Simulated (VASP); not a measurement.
# PbI₂: convergence, self-consistent run

PbI₂, P3m1 (no. 156), 3 atoms in the cell. PBEsol; PAW potentials Pb_d, I (PBE set). VASP 6.6.1. The cell is changed on purpose: last atom moved by 0.04 Å along z, cell strained by +1.5% along z.

Wanted: stress within 0.2 GPa.

What the run is for: stress.

POSCAR:
```
PbI2
1.0
    4.5550000000      0.0000000000      0.0000000000
   -2.2775000000      3.9447457142      0.0000000000
    0.0000000000      0.0000000000      7.0816550000
Pb I
1 2
Direct
    0.0000000000      0.0000000000      0.0000000000
    0.6666666700      0.3333333300      0.7350000000
    0.3333333300      0.6666666700      0.2707331200
```

The series start from Plane-wave cutoff (eV): 310; k-point mesh: 6 × 6 × 3; Aspherical gradient terms in the spheres (LASPH): yes; Placing of the Fermi level (EFERMI): EFERMI=MIDGAP; Use of symmetry (ISYM): defaults. Each series keeps the choices made before it, and each single choice may use up half of a tolerance.

## Plane-wave cutoff (eV)

| Plane-wave cutoff (eV) | Stress, largest deviation (GPa) | SCF iterations | Time (s) |
|---|---|---|---|
| 190 | 9.96 | 12 | 4.8 |
| 240 | 0.21 | 12 | 5.5 |
| 280 | 0.08 | 12 | 8.0 |
| 310 | 0.19 | 12 | 8.5 |
| 360 | 0.11 | 12 | 9.9 |
| 420 | 0.00 | 12 | 13 |
| 500 | 0.02 | 12 | 17 |
| 620 (reference) | 0.00 | 12 | 27 |

## k-point mesh

| k-point mesh | Stress, largest deviation (GPa) | SCF iterations | Time (s) |
|---|---|---|---|
| 2 × 2 × 1 | 1.59 | 13 | 4.6 |
| 3 × 3 × 2 | 0.08 | 12 | 6.6 |
| 4 × 4 × 2 | 0.04 | 12 | 7.5 |
| 5 × 5 × 3 | 0.01 | 12 | 9.4 |
| 6 × 6 × 3 | 0.01 | 12 | 13 |
| 7 × 7 × 4 | 0.00 | 12 | 18 |
| 9 × 9 × 5 | 0.00 | 12 | 28 |
| 11 × 11 × 6 (reference) | 0.00 | 12 | 47 |

## Aspherical gradient terms in the spheres (LASPH)

| Aspherical gradient terms in the spheres (LASPH) | Stress, largest deviation (GPa) | SCF iterations | Time (s) |
|---|---|---|---|
| yes | 0.00 | 12 | 6.6 |
| no | 0.00 | 12 | 6.3 |

## Placing of the Fermi level (EFERMI)

| Placing of the Fermi level (EFERMI) | Stress, largest deviation (GPa) | SCF iterations | Time (s) |
|---|---|---|---|
| EFERMI=MIDGAP | 0.00 | 12 | 6.6 |
| EFERMI=LEGACY | 0.00 | 12 | 6.8 |

## Use of symmetry (ISYM)

| Use of symmetry (ISYM) | Stress, largest deviation (GPa) | SCF iterations | Time (s) |
|---|---|---|---|
| defaults | 0.00 | 12 | 6.6 |
| ISYM=1 | 0.00 | 12 | 7.3 |
| ISYM=0 | 0.00 | 12 | 8.4 |
| ISYM=-1 | 0.00 | 12 | 13 |

## Question

The rows run from the loosest to the tightest (no order: aspherical gradient terms in the spheres, placing of the Fermi level, use of symmetry). For each series: choose the loosest value from which every tighter one stays within half of the tolerance; where there is no order, keep the first row unless others stay within half of the tolerance and take at least 30 % less time, and then take the fastest.

## Answer

- Plane-wave cutoff (eV): 420
- k-point mesh: 3 × 3 × 2
- Aspherical gradient terms in the spheres (LASPH): yes
- Placing of the Fermi level (EFERMI): EFERMI=MIDGAP
- Use of symmetry (ISYM): defaults

## All choices together

| Input | Stress, largest deviation (GPa) | Time (s) |
|---|---|---|
| the program's defaults (naive) | 0.20 | 1.8 |
| chosen settings | 0.08 | 6.6 |
| reference settings throughout | 0.00 | 92 |

The tolerance is met.

Values of the reference run: Stress: -0.5304, 0, 0, 0, -0.5304, 0, 0, 0, -0.6619 GPa.

## The input

INCAR:
```
ALGO = Normal ; EDIFF = 1E-6
EFERMI = MIDGAP ; ENCUT = 420
GGA = PS ; GGA_COMPAT = F
ISIF = 2 ; ISMEAR = 0
LASPH = T ; LCHARG = F
LREAL = F ; LWAVE = F
NELM = 120 ; PREC = Accurate
SIGMA = 0.03
```

KPOINTS:
```
Automatic mesh
0
Gamma
  3 3 2
  0 0 0
```

Commands:
```
cat potpaw_PBE.64/Pb_d/POTCAR potpaw_PBE.64/I/POTCAR > POTCAR
mpirun -np 1 vasp_std > vasp.out
```

The naive input happens to agree within the tolerance here, in 1.8 s.

The chosen input took VASP 6.6.1 6.6 s on 1 core (Intel Xeon 6975P-C (Granite Rapids)), a shared host.

## An input that fails: damping step far too long

The electronic loop stops at its limit of 75 steps.

Changes against the starting input:
```
- ALGO = Normal
- NELM = 120
+ ALGO = Damped
+ NELM = 75
+ TIME = 2.0
```
